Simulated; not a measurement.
The system is Ge.

```xyz
4
Lattice="0.0000 2.8857 5.1157 2.6305 0.0000 5.1157 2.6305 2.8857 0.0000" Properties=species:S:1:pos:R:3 pbc="T T T"
Ge    2.6305    4.1929    5.1157
Ge    2.6305    1.5786    5.1157
Ge    2.6305    2.8857    2.2318
Ge    2.6305    2.8857    7.9995
```

This isn't the form of Ge at room conditions, which is diamond.

Base run:

| Item | Value |
| --- | --- |
| Program | unnamed code |
| Functional | LDA |
| Potentials or basis | all-electron LAPW, scalar-relativistic |
| Cutoff | 247 eV |
| Density cutoff | 988 eV |
| Basis error allowed | 0.002 eV/atom |
| k mesh | 7 × 7 × 7 |
| Occupations | fermi-dirac, width 0.05 eV |
| Spin | no spin polarisation |

Its results: pressure -5.1 GPa; largest force 0.042 eV/Å.

Q: The run is repeated on the same cell with these changes: functional from LDA to r2SCAN. What comes out?

A: Pressure -2.5 GPa; largest force 0.051 eV/Å.

Not every run made on this cell is shown here.

Wall times with 4 atoms in the input: LDA band structure, 46 s; r2SCAN band structure, 52 s. They ran on 2 threads of Arm Neoverse V1. The times give a sense of scale, and aren't a controlled comparison. The hosts were shared, and the program was a development build.
